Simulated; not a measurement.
# W2C: one candidate structure, part 2 of 2

Aim: relax W2C from this start, structure listed in a database for this formula (Pbcn, No. 60), and see where it ends.

DFT PBE, scalar-relativistic, plane waves, PAW. Earlier steps stand in the parts before.

### 3 Relaxing cell and atoms

input.yaml

```yaml
crystal:
  lattice:
    - [4.756322, 0.0, 0.0]
    - [0.0, 6.111034, 0.0]
    - [0.0, 0.0, 5.237265]
  atoms:
    - { symbol: W, position: [0.244805, 0.12358, 0.081187] }
    - { symbol: W, position: [0.744805, 0.37642, 0.918813] }
    - { symbol: W, position: [0.255195, 0.37642, 0.581187] }
    - { symbol: W, position: [0.755195, 0.12358, 0.418813] }
    - { symbol: W, position: [0.244805, 0.87642, 0.581187] }
    - { symbol: W, position: [0.744805, 0.62358, 0.418813] }
    - { symbol: W, position: [0.255195, 0.62358, 0.081187] }
    - { symbol: W, position: [0.755195, 0.87642, 0.918813] }
    - { symbol: C, position: [0.5, 0.12175, 0.75] }
    - { symbol: C, position: [0.0, 0.37825, 0.25] }
    - { symbol: C, position: [0.5, 0.87825, 0.25] }
    - { symbol: C, position: [0.0, 0.62175, 0.75] }
basis:
  ecutwfc: 420
kpoints:
  mp_grid: { grid: [8, 6, 8] }
hamiltonian:
  xc: pbe
scf:
  occupations: { method: gaussian, width: 0.1 }
output:
  forces: true
  stress: true
  eigenvalues: true
relax:
  adjacent_minimum: "off"
  f_tol: 0.01
  max_steps: 80
  cell: { stress_tol: 0.05 }
```

Launch:

```sh
> dft run input.yaml --threads 1 --pin off --max-ram 2560MiB --backend cpu --events-out ev --progress --plain --runs-dir out
```

Standard output:

```text
Warning: RAYON_NUM_THREADS=1 ignored (pool sized by the plan → 1); use --threads N
Engine: dft, aarch64-unknown-linux-gnu
Pseudopotentials: kind: paw
Pseudopotential: W, paw, valence charge 14, recommended cutoff 420 eV (normal), W.paw
Pseudopotential: C, paw, valence charge 4, recommended cutoff 420 eV (normal), C.paw
Functional definition: PBE
  parameter kappa = 0.804
  parameter beta = 0.06672455060314922
  exchange = pbe_x(kappa = kappa, mu = beta*pi^2/3)
  correlation = pbe_c(beta = beta)
Crystal: 12 atoms, lattice volume = 152.227 Å³
Basis set: ecut = 420 eV, 2959 PW (Γ), exchange–correlation on 64×90×72 points (8 copies of the dense FFT grid, shifted against one another)
Bands: 77, of which v1, the nominal top of the filled ones, is band 64 counted from 1 (63 counted from 0)
Symmetry: 8 space group operations
Space group: Pbcn (ITA 60), of the structure as read, at distance tolerance 5.3e-5 Å
k-points: 100 of 384
Non-local potential: W, projectors of the file, l = 0: 3, l = 1: 2, l = 2: 2, l = 3: 1
Non-local potential: C, projectors of the file, l = 0: 2, l = 1: 2, l = 2: 1
PAW form: soft (Blöchl's): semilocal exchange-correlation on the pseudo side does not see the compensation charge
PAW one-centre angular grid: W, 590 points (default); XC on 64 Gauss nodes
PAW one-centre angular grid: C, 110 points (default); XC on 64 Gauss nodes
Initial density: superposition of atomic densities (neutral atoms: chi_scale 0, normalization atom), corrected by the library's trained network
Initial wavefunctions: pseudopotential atomic-orbital guess
Functional: x = pbe(κ = 0.804, μ = 0.2195149727645171), c = pbe(β = 0.06672455060314922)
SCF iter   1: F=—  HF=-84082.748001 eV  |F-HF|=—  |Δ(HF+E_count)|=         —  Δρ=5.74e-3  dr2=2.38e-2  ethr=1.77e-3  ⟨swp⟩=5.8  Hψ=28841  notcnv=0  defer=1
preconditioner: auto → Kerker (q_TF=auto, 2.651 Å⁻¹)  [metal: Δε(μ)=0.002 eV  Ē_g=6.927 eV  σ=0.100 eV  W_gap=0.01  n_scr=44 (ndim 8)  ℏωp=24.1 eV  f_vac=0.000  D(μ)=5.73/eV (n_scr^D=38)]
SCF iter   2: F=—  HF=-84082.749339 eV  |F-HF|=—  |Δ(HF+E_count)|=   1.34e-3  Δρ=3.31e-3  dr2=7.86e-3  ethr=1.86e-5  ⟨swp⟩=2.2  Hψ=11384  notcnv=0  defer=1
SCF iter   3: F=—  HF=-84082.751059 eV  |F-HF|=—  |Δ(HF+E_count)|=   1.72e-3  Δρ=3.57e-4  dr2=1.48e-4  ethr=6.14e-6  ⟨swp⟩=2.0  Hψ=9765  notcnv=0  defer=1
SCF iter   4: F=—  HF=-84082.751064 eV  |F-HF|=—  |Δ(HF+E_count)|=   5.23e-6  Δρ=7.35e-5  dr2=8.41e-6  ethr=1.15e-7  ⟨swp⟩=2.0  Hψ=10156  notcnv=0  defer=1
SCF iter   5: F=—  HF=-84082.750987 eV  |F-HF|=—  |Δ(HF+E_count)|=   7.69e-5  Δρ=1.58e-5  dr2=4.06e-7  ethr=6.57e-9  ⟨swp⟩=2.0  Hψ=9682  notcnv=0  defer=1
SCF iter   6: F=-84082.750987 eV  HF=-84082.750987 eV  |F-HF|=4.69e-9  |Δ(HF+E_count)|=   2.92e-8  Δρ=2.83e-6  dr2=1.31e-8  ethr=7.81e-11  ⟨swp⟩=10.2  Hψ=31379  notcnv=0
SCF 1 converged in 6 iterations: F = -84082.750987 eV  dr2 = 1.31e-8
relax step   1: F+E_penalty+E_count = -84082.75098694 eV  Δ(F+E_penalty+E_count) = +0.000e0 eV  max|allowed force component| = 1.321e-2 eV/Å  Δτ_max = 0.0000 Å  P = -2.133 GPa  Ω = 152.227 Å³  (6 SCF iters, dr2 threshold 1.00e-7 eV, accepted)
Crystal: 12 atoms, lattice volume = 150.274 Å³
Basis set: ecut = 420 eV, 2951 PW (Γ), exchange–correlation on 64×90×72 points (8 copies of the dense FFT grid, shifted against one another)
Initial density: handed on by an earlier stage of this run
Initial wavefunctions: those handed on with the density
iter 1 solved again at ethr=6.82e-6 eV; its pass at ethr=3.10e-3 eV (dr2=8.73e-3 eV) is discarded
SCF iter   1: F=—  HF=-84082.754773 eV  |F-HF|=—  |Δ(HF+E_count)|=         —  Δρ=2.20e-3  dr2=9.15e-3  ethr=6.82e-6  ⟨swp⟩=1.0  Hψ=33431  notcnv=0
preconditioner: auto → Kerker (q_TF=auto, 2.656 Å⁻¹)  [metal: Δε(μ)=0.003 eV  Ē_g=7.007 eV  σ=0.100 eV  W_gap=0.02  n_scr=44 (ndim 8)  ℏωp=24.2 eV  f_vac=0.000  D(μ)=5.79/eV (n_scr^D=42)]
SCF iter   2: F=—  HF=-84082.752946 eV  |F-HF|=—  |Δ(HF+E_count)|=   1.83e-3  Δρ=1.02e-3  dr2=1.97e-3  ethr=6.82e-6  ⟨swp⟩=2.0  Hψ=9419  notcnv=0
SCF iter   3: F=—  HF=-84082.752434 eV  |F-HF|=—  |Δ(HF+E_count)|=   5.12e-4  Δρ=2.08e-4  dr2=7.20e-5  ethr=1.54e-6  ⟨swp⟩=2.0  Hψ=10771  notcnv=0
SCF iter   4: F=—  HF=-84082.752355 eV  |F-HF|=—  |Δ(HF+E_count)|=   7.88e-5  Δρ=2.43e-5  dr2=7.83e-7  ethr=5.62e-8  ⟨swp⟩=2.0  Hψ=10506  notcnv=0
iter 5 did not close the SCF: its close was put off for the readings that it lacked (scf_convergence_deferred on its scf_iter line)
SCF iter   5: F=-84082.752355 eV  HF=-84082.752355 eV  |F-HF|=1.15e-8  |Δ(HF+E_count)|=   3.58e-9  Δρ=5.54e-6  dr2=3.72e-8  ethr=6.12e-10  ⟨swp⟩=2.1  Hψ=11377  notcnv=0
SCF iter   6: F=-84082.752355 eV  HF=-84082.752355 eV  |F-HF|=6.55e-10  |Δ(HF+E_count)|=   1.66e-9  Δρ=9.86e-7  dr2=1.48e-9  ethr=2.90e-11  ⟨swp⟩=2.3  Hψ=21977  notcnv=0
SCF 2 converged in 6 iterations: F = -84082.752355 eV  dr2 = 1.48e-9
relax step   2: F+E_penalty+E_count = -84082.75235530 eV  Δ(F+E_penalty+E_count) = -1.368e-3 eV  max|allowed force component| = 5.842e-2 eV/Å  Δτ_max = 0.0067 Å  P = +2.144 GPa  Ω = 150.274 Å³  energy of the carried Pulay correction = +2.539e-3 eV  (6 SCF iters, dr2 threshold 1.20e-6 eV, rejected (line search))
Crystal: 12 atoms, lattice volume = 151.325 Å³
iter 1 solved again at ethr=2.05e-6 eV; its pass at ethr=3.10e-3 eV (dr2=2.63e-3 eV) is discarded
SCF iter   1: F=—  HF=-84082.759433 eV  |F-HF|=—  |Δ(HF+E_count)|=         —  Δρ=1.20e-3  dr2=2.54e-3  ethr=2.05e-6  ⟨swp⟩=2.0  Hψ=33444  notcnv=0
preconditioner: auto → Kerker (q_TF=auto, 2.653 Å⁻¹)  [metal: Δε(μ)=0.005 eV  Ē_g=6.952 eV  σ=0.100 eV  W_gap=0.03  n_scr=44 (ndim 8)  ℏωp=24.1 eV  f_vac=0.000  D(μ)=5.77/eV (n_scr^D=42)]
SCF iter   2: F=—  HF=-84082.758937 eV  |F-HF|=—  |Δ(HF+E_count)|=   4.96e-4  Δρ=5.91e-4  dr2=5.97e-4  ethr=1.98e-6  ⟨swp⟩=2.0  Hψ=9413  notcnv=0
SCF iter   3: F=—  HF=-84082.758775 eV  |F-HF|=—  |Δ(HF+E_count)|=   1.62e-4  Δρ=1.23e-4  dr2=2.76e-5  ethr=4.67e-7  ⟨swp⟩=2.0  Hψ=10633  notcnv=0
SCF iter   4: F=—  HF=-84082.758696 eV  |F-HF|=—  |Δ(HF+E_count)|=   7.89e-5  Δρ=1.64e-5  dr2=4.00e-7  ethr=2.16e-8  ⟨swp⟩=2.0  Hψ=10542  notcnv=0
SCF iter   5: F=—  HF=-84082.758695 eV  |F-HF|=—  |Δ(HF+E_count)|=   8.29e-7  Δρ=3.78e-6  dr2=1.72e-8  ethr=3.13e-10  ⟨swp⟩=2.0  Hψ=11088  notcnv=0
SCF iter   6: F=—  HF=-84082.758695 eV  |F-HF|=—  |Δ(HF+E_count)|=   1.56e-9  Δρ=5.29e-7  dr2=3.62e-10  ethr=1.34e-11  ⟨swp⟩=2.0  Hψ=11197  notcnv=0
SCF iter   7: F=-84082.758695 eV  HF=-84082.758695 eV  |F-HF|=1.46e-11  |Δ(HF+E_count)|=    0.00e0  Δρ=8.18e-8  dr2=7.95e-12  ethr=1.00e-12  ⟨swp⟩=5.0  Hψ=26126  notcnv=0
SCF 3 converged in 7 iterations: F = -84082.758695 eV  dr2 = 7.95e-12
relax step   3: F+E_penalty+E_count = -84082.75869483 eV  Δ(F+E_penalty+E_count) = -7.708e-3 eV  max|allowed force component| = 6.517e-3 eV/Å  Δτ_max = 0.0021 Å  P = -0.165 GPa  Ω = 151.325 Å³  energy of the carried Pulay correction = +1.168e-3 eV  (7 SCF iters, accepted)
Crystal: 12 atoms, lattice volume = 151.250 Å³
iter 1 solved again at ethr=1.27e-8 eV; its pass at ethr=3.10e-3 eV (dr2=1.62e-5 eV) is discarded
SCF iter   1: F=—  HF=-84082.758916 eV  |F-HF|=—  |Δ(HF+E_count)|=         —  Δρ=9.53e-5  dr2=1.61e-5  ethr=1.27e-8  ⟨swp⟩=2.0  Hψ=32730  notcnv=0
preconditioner: auto → Kerker (q_TF=auto, 2.653 Å⁻¹)  [metal: Δε(μ)=0.001 eV  Ē_g=6.959 eV  σ=0.100 eV  W_gap=0.01  n_scr=44 (ndim 8)  ℏωp=24.2 eV  f_vac=0.000  D(μ)=5.77/eV (n_scr^D=42)]
SCF iter   2: F=—  HF=-84082.758838 eV  |F-HF|=—  |Δ(HF+E_count)|=   7.84e-5  Δρ=4.37e-5  dr2=3.23e-6  ethr=1.26e-8  ⟨swp⟩=2.0  Hψ=9454  notcnv=0
iter 3 did not close the SCF: its close was put off for the readings that it lacked (scf_convergence_deferred on its scf_iter line)
SCF iter   3: F=-84082.758837 eV  HF=-84082.758837 eV  |F-HF|=3.55e-8  |Δ(HF+E_count)|=   8.46e-7  Δρ=8.04e-6  dr2=8.51e-8  ethr=2.52e-9  ⟨swp⟩=2.0  Hψ=10545  notcnv=0
iter 4 did not close the SCF: its close was put off for the readings that it lacked (scf_convergence_deferred on its scf_iter line)
SCF iter   4: F=-84082.758837 eV  HF=-84082.758837 eV  |F-HF|=1.00e-9  |Δ(HF+E_count)|=   1.78e-8  Δρ=1.34e-6  dr2=2.12e-9  ethr=6.65e-11  ⟨swp⟩=2.0  Hψ=10904  notcnv=0
iter 5 did not close the SCF: its close was put off for the readings that it lacked (scf_convergence_deferred on its scf_iter line)
SCF iter   5: F=-84082.758837 eV  HF=-84082.758837 eV  |F-HF|=1.46e-11  |Δ(HF+E_count)|=  3.78e-10  Δρ=2.43e-7  dr2=8.83e-11  ethr=1.65e-12  ⟨swp⟩=2.0  Hψ=11025  notcnv=0
SCF iter   6: F=-84082.758837 eV  HF=-84082.758837 eV  |F-HF|=1.46e-11  |Δ(HF+E_count)|=  5.82e-11  Δρ=3.97e-8  dr2=2.35e-12  ethr=1.00e-12  ⟨swp⟩=1.0  Hψ=15800  notcnv=0
SCF 4 converged in 6 iterations: F = -84082.758837 eV  dr2 = 2.35e-12
relax step   4: F+E_penalty+E_count = -84082.75883705 eV  Δ(F+E_penalty+E_count) = -1.422e-4 eV  max|allowed force component| = 3.842e-3 eV/Å  Δτ_max = 0.0003 Å  P = +0.001 GPa  Ω = 151.250 Å³  energy of the carried Pulay correction = +1.266e-3 eV  (6 SCF iters, dr2 threshold 9.35e-8 eV, accepted)
Initial wavefunctions: pseudopotential atomic-orbital guess (no wavefunctions were taken with the density)
iter 1 solved again at ethr=6.94e-9 eV; its pass at ethr=3.10e-3 eV (dr2=8.89e-6 eV) is discarded
SCF iter   1: F=—  HF=-84082.757673 eV  |F-HF|=—  |Δ(HF+E_count)|=         —  Δρ=2.63e-5  dr2=1.75e-7  ethr=6.94e-9  ⟨swp⟩=4.1  Hψ=54435  notcnv=0
preconditioner: auto → Kerker (q_TF=auto, 2.653 Å⁻¹)  [metal: Δε(μ)=0.001 eV  Ē_g=6.958 eV  σ=0.100 eV  W_gap=0.01  n_scr=44 (ndim 8)  ℏωp=24.2 eV  f_vac=0.000  D(μ)=5.77/eV (n_scr^D=42)]
SCF iter   2: F=—  HF=-84082.757598 eV  |F-HF|=—  |Δ(HF+E_count)|=   7.50e-5  Δρ=1.42e-5  dr2=4.37e-8  ethr=1.37e-10  ⟨swp⟩=2.0  Hψ=10857  notcnv=0
SCF iter   3: F=—  HF=-84082.757598 eV  |F-HF|=—  |Δ(HF+E_count)|=   4.48e-8  Δρ=1.08e-6  dr2=4.72e-10  ethr=3.42e-11  ⟨swp⟩=2.9  Hψ=15356  notcnv=0
iter 4 did not close the SCF: its close was put off for the readings that it lacked (scf_convergence_deferred on its scf_iter line)
SCF iter   4: F=-84082.757598 eV  HF=-84082.757598 eV  |F-HF|=7.28e-11  |Δ(HF+E_count)|=  3.35e-10  Δρ=1.08e-7  dr2=9.81e-12  ethr=1.00e-12  ⟨swp⟩=2.0  Hψ=9260  notcnv=0
iter 5 did not close the SCF: its close was put off for the readings that it lacked (scf_convergence_deferred on its scf_iter line)
SCF iter   5: F=-84082.757598 eV  HF=-84082.757598 eV  |F-HF|=2.91e-11  |Δ(HF+E_count)|=  4.37e-11  Δρ=2.68e-8  dr2=1.12e-12  ethr=1.00e-12  ⟨swp⟩=1.0  Hψ=7700  notcnv=0
iter 6 did not close the SCF: its close was put off for the readings that it lacked (scf_convergence_deferred on its scf_iter line)
SCF iter   6: F=-84082.757598 eV  HF=-84082.757598 eV  |F-HF|=1.46e-11  |Δ(HF+E_count)|=  2.91e-11  Δρ=8.37e-9  dr2=9.89e-14  ethr=1.00e-12  ⟨swp⟩=1.0  Hψ=7700  notcnv=0
iter 7 did not close the SCF: its close was put off for the readings that it lacked (scf_convergence_deferred on its scf_iter line)
SCF iter   7: F=-84082.757598 eV  HF=-84082.757598 eV  |F-HF|=1.02e-10  |Δ(HF+E_count)|=  5.82e-11  Δρ=4.82e-9  dr2=4.71e-14  ethr=1.00e-12  ⟨swp⟩=1.0  Hψ=7700  notcnv=0
SCF iter   8: F=-84082.757598 eV  HF=-84082.757598 eV  |F-HF|=4.37e-11  |Δ(HF+E_count)|=  8.73e-11  Δρ=6.85e-10  dr2=5.45e-16  ethr=1.00e-12  ⟨swp⟩=2.0  Hψ=16426  notcnv=0
SCF 5 converged in 8 iterations: F = -84082.757598 eV  dr2 = 5.45e-16
relax step   5: F+E_penalty+E_count = -84082.75759848 eV  Δ(F+E_penalty+E_count) = +1.239e-3 eV  max|allowed force component| = 3.841e-3 eV/Å  Δτ_max = 0.0000 Å  P = -0.007 GPa  Ω = 151.250 Å³  stress off target by 2.04e-2 GPa  SCF on the basis re-selected at this cell (its energy is not comparable with the rows above)  (8 SCF iters)
basis re-selected at this cell: Δ(F+E_penalty+E_count) = +1.239e-3 eV, ΔP = -0.008 GPa vs the last step (what re-selecting the basis moved, of the pressure what is left beyond the Pulay correction that the steps carried, after the strain that the cell walked since its last selection, with what the two solves' SCF thresholds leave and, on support functions, any second-order correction that the steps lacked; it is no measure of the basis error at this ecutwfc). This SCF's stress stands 2.04e-2 GPa from its target on what of the cell is left free (relax.cell.stress_tol is 5.00e-2 GPa) and its largest allowed force component is 3.84e-3 eV/Å (relax.f_tol is 1.00e-2 eV/Å): within both
SCF converged after 8 iterations
Free energy (F): -84082.757598 eV
Harris-Foulkes:  -84082.757598 eV  (|F-HF|=4.37e-11)
Internal energy: -84082.728733 eV  (E = F + TS)
E sigma→0 (E₀):  -84082.743166 eV
Entropy (-TS):   -0.028866 eV (-2.405 meV/atom)
Fermi energy:    21.364643 eV
--- Per-component energies (eV) ---
  E_band       = -660.968617
  E_kinetic    = 3970.628982
  E_local      = -5363.581705  (includes V_loc(G=0)·N_el)
  E_nonlocal   = 106.873029
  E_hartree    = 1903.353849
  E_xc         = -2332.762531
  E_vxc        = -2155.336908  (∫ρ·V_xc dr)
  E_paw        = -68895.901248  (= ΣΔE_a)
  E_vpaw       = -1026.259221  (= ΣTr[D̂ρ^β])
  E_aug_tail   = -0.000494  (compensation charges beyond the density's cutoff)
  E_ewald      = -13471.338616
  E_smearing   = -0.028866  (= −TS)
  E_closure    = 0.000000  (closes the sum)
  Σ components = -84082.757598   (vs F -84082.757598, Δ=0.00e0)
--- Forces (eV/Å), atoms counted from 1 ---
  atom   1  W      0.00339306    -0.00135035    -0.00088673
  atom   2  W      0.00339306     0.00135035     0.00088673
  atom   3  W     -0.00339306     0.00135035    -0.00088673
  atom   4  W     -0.00339306    -0.00135035     0.00088673
  atom   5  W      0.00339306     0.00135035    -0.00088673
  atom   6  W      0.00339306    -0.00135035     0.00088673
  atom   7  W     -0.00339306    -0.00135035    -0.00088673
  atom   8  W     -0.00339306     0.00135035     0.00088673
  atom   9  C      0.00000000    -0.00384081     0.00000000
  atom  10  C      0.00000000     0.00384081     0.00000000
  atom  11  C      0.00000000     0.00384081    -0.00000000
  atom  12  C      0.00000000    -0.00384081     0.00000000
  max |Σ_I F_I| component: 3.90e-18 eV/Å
--- Stress (GPa, compression-positive) ---
       -0.001164       0.000000       0.000000
        0.000000      -0.020403       0.000000
        0.000000       0.000000       0.000639
  P = ⅓ Tr σ = -0.0070 GPa (-0.070 kbar)
--- Band table (eV; the first three rows and the last of 100) ---
  k-point 0: bands = ["-53.2092", "-53.1545", "-53.1520", "-53.1505", "-53.1373", "-53.1297", "-53.1288", "-53.1265", "-18.0597", "-17.8893", "-17.7406", "-17.7389", "-17.6885", "-17.6821", "-17.6423", "-17.5684", "-17.5678", "-17.5448", "-17.4752", "-17.4424", "-17.4002", "-17.3961", "-17.3850", "-17.3831", "-17.3735", "-17.2384", "-17.1939", "-17.1718", "-17.1516", "-17.0733", "-17.0550", "-16.9974", "6.5897", "8.7719", "8.8266", "9.4339", "12.8157", "12.9588", "13.7512", "14.2612", "15.0702", "15.0938", "15.2953", "15.3282", "15.9801", "16.2816", "16.3425", "16.3870", "16.6403", "16.8539", "17.1808", "17.8882", "17.9952", "18.0343", "18.2191", "18.2205", "19.2256", "19.5698", "19.8100", "19.8411", "20.1351", "20.2297", "20.4611", "20.6032", "20.7195", "21.8839", "21.9289", "22.6144", "22.6816", "22.9163", "23.1666", "23.9465", "24.3174", "24.3908", "24.4111", "24.4597", "24.9592"]
  k-point 1: bands = ["-53.2074", "-53.1549", "-53.1544", "-53.1507", "-53.1366", "-53.1297", "-53.1288", "-53.1262", "-18.0527", "-17.8704", "-17.7975", "-17.6969", "-17.6802", "-17.6710", "-17.6609", "-17.5782", "-17.5780", "-17.5682", "-17.4759", "-17.4199", "-17.4111", "-17.3958", "-17.3747", "-17.3665", "-17.3517", "-17.2552", "-17.2059", "-17.1606", "-17.1558", "-17.0720", "-17.0602", "-17.0004", "6.6731", "8.7418", "8.8022", "9.4167", "12.8626", "13.0666", "13.6222", "13.9614", "14.8031", "15.2965", "15.3725", "15.5916", "15.9916", "16.2548", "16.3247", "16.4191", "16.6067", "16.8144", "17.0849", "17.7975", "17.8100", "18.0272", "18.3689", "18.4873", "19.2235", "19.3074", "19.8430", "19.9113", "19.9529", "20.1353", "20.2457", "20.7674", "21.1204", "22.0988", "22.1735", "22.7292", "22.8343", "22.8631", "22.9073", "24.0189", "24.0660", "24.1719", "24.4065", "24.5311", "24.5432"]
  k-point 2: bands = ["-53.2019", "-53.1624", "-53.1540", "-53.1511", "-53.1347", "-53.1296", "-53.1289", "-53.1261", "-18.0328", "-17.8578", "-17.8181", "-17.6886", "-17.6813", "-17.6762", "-17.6273", "-17.6222", "-17.6188", "-17.5653", "-17.4501", "-17.4312", "-17.4096", "-17.3944", "-17.3698", "-17.3278", "-17.3041", "-17.2916", "-17.2421", "-17.1837", "-17.1196", "-17.0704", "-17.0688", "-17.0094", "6.9119", "8.4987", "8.8878", "9.3636", "13.0005", "13.3455", "13.3565", "13.5192", "14.4496", "15.2606", "15.8151", "15.8570", "16.0377", "16.1416", "16.3053", "16.5293", "16.5329", "16.7167", "16.9651", "17.5251", "17.5640", "18.2622", "18.4702", "18.7671", "18.8888", "19.1926", "19.3173", "19.4981", "20.1029", "20.5030", "20.5723", "21.0749", "21.6100", "22.0390", "22.5475", "22.7112", "22.9821", "23.0619", "23.2506", "23.4157", "23.9099", "24.0681", "24.1408", "24.3211", "24.6922"]
  k-point 99: bands = ["-53.1512", "-53.1512", "-53.1512", "-53.1512", "-53.1461", "-53.1461", "-53.1461", "-53.1461", "-17.8718", "-17.8718", "-17.8718", "-17.8718", "-17.6509", "-17.6509", "-17.6509", "-17.6509", "-17.4676", "-17.4676", "-17.4676", "-17.4676", "-17.3511", "-17.3511", "-17.3511", "-17.3511", "-17.2789", "-17.2789", "-17.2789", "-17.2789", "-17.0996", "-17.0996", "-17.0996", "-17.0996", "8.4075", "8.4075", "8.4075", "8.4075", "13.8268", "13.8268", "13.8268", "13.8268", "15.1331", "15.1331", "15.1331", "15.1331", "16.1100", "16.1100", "16.1100", "16.1100", "17.5228", "17.5228", "17.5228", "17.5228", "17.9191", "17.9191", "17.9191", "17.9191", "19.3484", "19.3484", "19.3484", "19.3484", "20.3077", "20.3077", "20.3077", "20.3077", "20.6305", "20.6305", "20.6305", "20.6305", "23.3552", "23.3552", "23.3552", "23.3552", "23.8244", "23.8244", "23.8244", "23.8244", "24.0771"]
--- Relaxed structure (4 steps of the walk, 3 accepted, 1 SCFs on fresh bases) ---
  F+E_penalty+E_count = -84082.75759848 eV   max|allowed force component| = 3.841e-3 eV/Å   (the final SCF, on the basis selected at the relaxed cell)
  cell:  # Å, volume = 151.2501 Å³
    - [4.746573389463584, 0.0, 0.0]
    - [0.0, 6.095691465326672, 0.0]
    - [0.0, 0.0, 5.227482939441258]
  atoms:
    - { symbol: W, position: [0.24452824403470183, 0.12335839079852906, 0.08103637395280319] }
    - { symbol: W, position: [0.744528244034702, 0.3766416092014708, 0.9189636260471967] }
    - { symbol: W, position: [0.2554717559652981, 0.3766416092014708, 0.5810363739528032] }
    - { symbol: W, position: [0.7554717559652979, 0.12335839079852906, 0.41896362604719667] }
    - { symbol: W, position: [0.24452824403470183, 0.8766416092014707, 0.5810363739528032] }
    - { symbol: W, position: [0.744528244034702, 0.6233583907985291, 0.41896362604719667] }
    - { symbol: W, position: [0.2554717559652981, 0.6233583907985291, 0.08103637395280319] }
    - { symbol: W, position: [0.7554717559652979, 0.8766416092014707, 0.9189636260471967] }
    - { symbol: C, position: [0.49999999999999994, 0.12174532245774729, 0.7499999999999999] }
    - { symbol: C, position: [-1.1397484994555723e-20, 0.3782546775422526, 0.24999999999999997] }
    - { symbol: C, position: [0.49999999999999994, 0.8782546775422525, 0.24999999999999997] }
    - { symbol: C, position: [-1.1397484994555723e-20, 0.6217453224577473, 0.7499999999999999] }
```

It took 5.7 min on 1 thread of Arm Neoverse V2, shared host; peak memory 0.96 GiB.

Step by step:

```csv
step,E - E(step 1) (eV/cell),largest force component (eV/Å),pressure (GPa),volume (Å³)
1,0.0000,0.0132,-2.13,152.23
2,-0.0014,0.0584,2.14,150.27
3,-0.0077,0.0065,-0.17,151.33
4,-0.0078,0.0038,0.00,151.25
5,-0.0066,0.0038,-0.01,151.25
```

Step 1 is the start. Step 5 repeats the geometry before it on a plane-wave basis chosen anew for that cell, so its energy need not be comparable with the rows above. Step 2 was tried and not accepted.

|  | before | after | change |
| --- | --- | --- | --- |
| a (Å) | 4.756 | 4.747 | -0.2 % |
| b (Å) | 6.111 | 6.096 | -0.3 % |
| c (Å) | 5.237 | 5.227 | -0.2 % |
| volume (Å³/atom) | 12.69 | 12.60 | -0.6 % |
| shortest distance (Å) | 2.117 | 2.113 | -0.2 % |
| space group (0.01 Å) | Pbcn | Pbcn | same |

Forces and stress were held to the start's 8 operations: a distortion of lower symmetry was not tested.

### 4 Results

The summary covers parts 1 to 2. Changes of volume or cell count from the first structure of part 1.

Formation energies count from the elements, computed with the same settings in runs not shown here.

```
                          quantity                                                                      value
                              cell  a = 4.747 Å, b = 6.096 Å, c = 5.227 Å, α = 90.00°, β = 90.00°, γ = 90.00°
                       space group                                                              Pbcn (No. 60)
                            volume                                                              12.60 Å³/atom
                   gap on the mesh                                                               none (metal)
formation energy from the elements                                                             -0.031 eV/atom
```

In words: The space group stayed Pbcn, and from the first guess the volume went from 12.69 to 12.60 Å³/atom. With -0.03 eV/atom it lies under the elements, which doesn't yet make it stable against other compounds of them. Spin-orbit coupling is left out for W.
